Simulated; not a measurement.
From input file to script: PbClF (distorted cell).

```yaml
crystal:
  lattice:
    a: 4.106
    b: 4.106
    c: 7.23
    alpha: 90.0
    beta: 90.0
    gamma: 90.0
  atoms:
    - { symbol: Pb, position: [0.03154, 0.50088, 0.17522] }
    - { symbol: Pb, position: [0.47182, 0.02018, 0.80813] }
    - { symbol: Cl, position: [0.98978, 0.45989, 0.63894] }
    - { symbol: Cl, position: [0.5211, 0.98339, 0.3468] }
    - { symbol: F, position: [0.98158, 0.98378, 0.0209] }
    - { symbol: F, position: [0.48361, 0.48957, 0.99604] }
basis:
  ecutwfc: 260.0
kpoints:
  mp_grid:
    grid: [3, 3, 2]
    shift: [0.0, 0.0, 0.0]
hamiltonian:
  xc: pbesol
scf:
  max_iter: 150
  lower_state_search: "off"
  occupations:
    method: fixed
output:
  forces: true
  eigenvalues: true
```

`pbclf.py`
```python
"""SCF run for PbClF with displaced atoms."""

import warnings

import dft as az

warnings.simplefilter("ignore", az.DeckWarning)

crystal = (
    az.Lattice.from_parameters(4.106, 4.106, 7.23, alpha=90.0, beta=90.0, gamma=90.0)
    .atom("Pb", [0.03154, 0.50088, 0.17522])
    .atom("Pb", [0.47182, 0.02018, 0.80813])
    .atom("Cl", [0.98978, 0.45989, 0.63894])
    .atom("Cl", [0.5211, 0.98339, 0.3468])
    .atom("F", [0.98158, 0.98378, 0.0209])
    .atom("F", [0.48361, 0.48957, 0.99604])
)

# the calculation
job = (
    crystal.calculation()
    .functional("PBEsol")
    .basis(260)
    .kpoints(3, 3, 2, center="gamma")
    .occupations("fixed")
    .scf(max_iterations=150, lower_state_search="off")
    .forces()
    .band_table()
)
out = job.run(threads=1)
summary = out.report

for key in ("converged", "n_iterations", "n_electrons", "n_kpoints", "n_pw", "n_symmetry_ops", "free_energy_ev", "fermi_energy_ev"):
    print(f"{key:18s} {summary[key]}")

# forces in eV per angstrom
print("forces (eV/A)")
for site, force in zip(out.lattice.sites, summary["forces_ev_ang"]):
    print(f"  {site.symbol:2s} {force[0]:9.4f} {force[1]:9.4f} {force[2]:9.4f}")

print("band  energy (eV)  occupation, at k =", summary["kpoints_frac"][0])
for band, (e, occ) in enumerate(zip(summary["eigenvalues_ev"][0], summary["occupations"][0]), start=1):
    print(f"{band:4d} {e:12.4f} {occ:9.4f}")
```

```console
$ python pbclf.py
converged          True
n_iterations       8
n_electrons        56.0
n_kpoints          10
n_pw               1179
n_symmetry_ops     1
free_energy_ev     -27231.797609095836
fermi_energy_ev    5.799896984980876
forces (eV/A)
  Pb   -0.3919   -0.0598    2.1398
  Pb    0.1517   -0.0475   -1.3708
  Cl    0.0404    0.0330    0.5479
  Cl   -0.2501   -0.0872   -0.0051
  F     0.0872    0.1760   -0.9501
  F     0.3627   -0.0146   -0.3617
band  energy (eV)  occupation, at k = [0.0, 0.0, 0.0]
   1     -17.3856    2.0000
   2     -16.9092    2.0000
   3      -9.8563    2.0000
   4      -9.8441    2.0000
   5      -9.8379    2.0000
   6      -9.8256    2.0000
   7      -9.7905    2.0000
   8      -9.3962    2.0000
   9      -9.3920    2.0000
  10      -9.3849    2.0000
  11      -9.2783    2.0000
  12      -9.2128    2.0000
  13      -7.5995    2.0000
  14      -6.9041    2.0000
  15      -1.5197    2.0000
  16       0.0522    2.0000
  17       0.6776    2.0000
  18       0.9505    2.0000
  19       1.9327    2.0000
  20       2.1088    2.0000
  21       2.2283    2.0000
  22       3.4870    2.0000
  23       4.0685    2.0000
  24       4.3254    2.0000
  25       4.4037    2.0000
  26       5.0931    2.0000
  27       5.1048    2.0000
  28       5.3735    2.0000
  29       9.5249    0.0000
  30      10.8691    0.0000
  31      11.7695    0.0000
  32      11.9299    0.0000
```

What to keep in mind:
- These settings explore the input space; cutoff and mesh may be short of convergence.
- The cutoff lies under the one recommended for these potentials.
- The computed bands are complete only to about 5.4 eV above the Fermi level.
- Under fixed occupations the level called the Fermi level is the highest filled one on the SCF mesh; off the mesh a filled band can lie a little above it.
- The k-point mesh is coarse, and energy and stress weren't tested for convergence.
- Only differences from the Fermi energy are physical; the zero of the scale is a convention.
- The cell is a database structure, distorted on purpose.
- Levels are Kohn-Sham eigenvalues on this mesh, without spin-orbit coupling.
- The script silences the warnings on its input, which a real study should read.
- Timing: 2.9 s on 1 thread of Intel(R) Xeon(R) Platinum 8375C CPU @ 2.90GHz (Ice Lake) (shared host), peak memory 0.37 GiB.

(Lines on the test bed's own set-up are left out of the output.)
